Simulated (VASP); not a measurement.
Set up this calculation in VASP 6.6.1, as an ASE script.

```
Task                   : relaxation of cell and atoms
Functional             : LDA
Potentials or basis    : VASP PAW LDA potentials, release 64 (Os_pv, Zr_sv)
Cutoff                 : 600 eV
k mesh                 : 8 × 8 × 8
Occupations            : gaussian, width 0.1 eV
Spin                   : no spin polarisation
Optimiser              : LBFGS
Further INCAR settings : ALGO = Fast; EDIFF = 1.00e-06
```

Crystal: ZrOs.

```
Os Zr
1.0
     3.26300    0.00000    0.00000
     0.00000    3.26300    0.00000
     0.00000    0.00000    3.26300
Os Zr
1 1
Direct
  0.00000 0.00000 0.00000
  0.50000 0.50000 0.50000
```

The input as run:

run.py

```python
from ase import Atoms
from ase.calculators.vasp import Vasp
from ase.filters import FrechetCellFilter
from ase.optimize import LBFGS

atoms = Atoms(
    ['Os', 'Zr'],
    cell=[[3.263, 0.0, 0.0], [0.0, 3.263, 0.0], [0.0, 0.0, 3.263]],
    scaled_positions=[[0.0, 0.0, 0.0], [0.5, 0.5, 0.5]],
    pbc=True,
)
calc = Vasp(
    directory='calc',
    xc='lda',
    pp='LDA',
    setups='materialsproject',
    prec='Accurate',
    encut=600,
    ediff=1e-06,
    ismear=0,
    sigma=0.1,
    lreal=False,
    lasph=True,
    nelm=100,
    algo='Fast',
    isif=2,
    lwave=False,
    lcharg=False,
    kpts=[8, 8, 8],
    gamma=True,
)
atoms.calc = calc
opt = LBFGS(FrechetCellFilter(atoms), trajectory='relax.traj')
converged = opt.run(fmax=0.02, steps=40)
print('converged:', converged)

print('energy (eV):', atoms.get_potential_energy())
print('free energy (eV):', atoms.get_potential_energy(force_consistent=True))
print('forces (eV/A):')
print(atoms.get_forces())
print('stress (eV/A^3, Voigt):', atoms.get_stress())
print('Fermi level (eV):', calc.get_fermi_level())
print('cell (A, degrees):', atoms.cell.cellpar())
print('volume (A^3):', atoms.get_volume())
print('scaled positions:')
print(atoms.get_scaled_positions())
```

Potentials or basis: VASP PAW LDA potentials, release 64 (Os_pv, Zr_sv).

The run is started by

```sh
$ python run.py
```

Results of the run:

| Property | Result |
| --- | --- |
| Relaxed volume | 16.81 Å³/atom |
| Relaxed cell | a = 3.228 Å, b = 3.228 Å, c = 3.228 Å, α = 90.00°, β = 90.00°, γ = 90.00° |
| Space group after relaxing (to 0.05 Å) | Pm-3m (No. 221) |
| Energy gained by relaxing | 11.6 meV/atom |
| Ionic steps | 3 |
| Pressure after relaxing | 0.1 GPa |
| Band gap on the k mesh | none (metal or under the smearing width) |

It took 2.8 min on 1 thread of Intel(R) Xeon(R) Platinum 8488C (Sapphire Rapids), on a shared host, peak memory 0.15 GiB.
